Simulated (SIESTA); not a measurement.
The system is BiS, a slab with vacuum.

```
CELL_PARAMETERS angstrom
2.84711 -2.80452 0.00000
2.84711 2.80452 0.00000
-1.65829 0.00000 10.92523
ATOMIC_POSITIONS crystal
Bi 0.81083 0.81083 0.65729
Bi 0.18918 0.18918 0.34271
S 0.26639 0.26639 0.61440
S 0.73361 0.73361 0.38560
```

* Program: SIESTA 5.4.2
* Task: single point
* Functional: PBE
* Potentials or basis: PseudoDojo 0.4 standard (PBE files)
* Basis: DZP (energy shift 0.003 Ry; two zetas on semicore shells)
* Grid cutoff: 500 Ry
* Energy shift: 0.003 Ry
* k mesh: 7 × 7 × 3
* Occupations: fermi-dirac, width 0.05 eV
* Spin: no spin polarisation

On this cell: largest force 0.305 eV/Å; band gap on the k mesh none (metal or under the smearing width).

The same run follows on a disturbed copy (atoms moved at random, drawn with an rms of 0.05 Å):

```
Bi S
1.0
     2.84711   -2.80452    0.00000
     2.84711    2.80452    0.00000
    -1.65829    0.00000   10.92523
Bi S
2 2
Direct
  0.81238 0.81610 0.65937
  0.18732 0.19523 0.34511
  0.27403 0.26721 0.61890
  0.73599 0.73703 0.38259
```

**Question.** What does the disturbed cell give?

**Answer.** The energy (extrapolated to zero smearing) moves by +3.1 meV/atom; largest force 0.344 eV/Å; band gap on the k mesh none (metal or under the smearing width).

Forces in eV/Å, atoms in the order of the input:
```
Bi  -0.122 -0.043  0.274
Bi   0.166 -0.052 -0.296
S    0.087  0.056 -0.158
S   -0.131  0.038  0.181
```

Stress tensor (GPa, compression positive):
```
 1.30  0.03 -0.20
 0.03  1.79  0.03
-0.20  0.03  0.47
```

Caveats: spin-orbit coupling is left out, which moves the levels of the heavy elements; the basis of atomic orbitals isn't converged, which shifts pressures, moduli and gaps.

Cost: of two timed runs behind this (PBE single point; inputs of 4 atoms), the shorter took 38 s of wall time and the longer 39 s, on one thread of Arm Neoverse V1. Launch command of the longer: `siesta < BiS.fdf > BiS.out 2>&1`. The hosts were shared with other jobs.
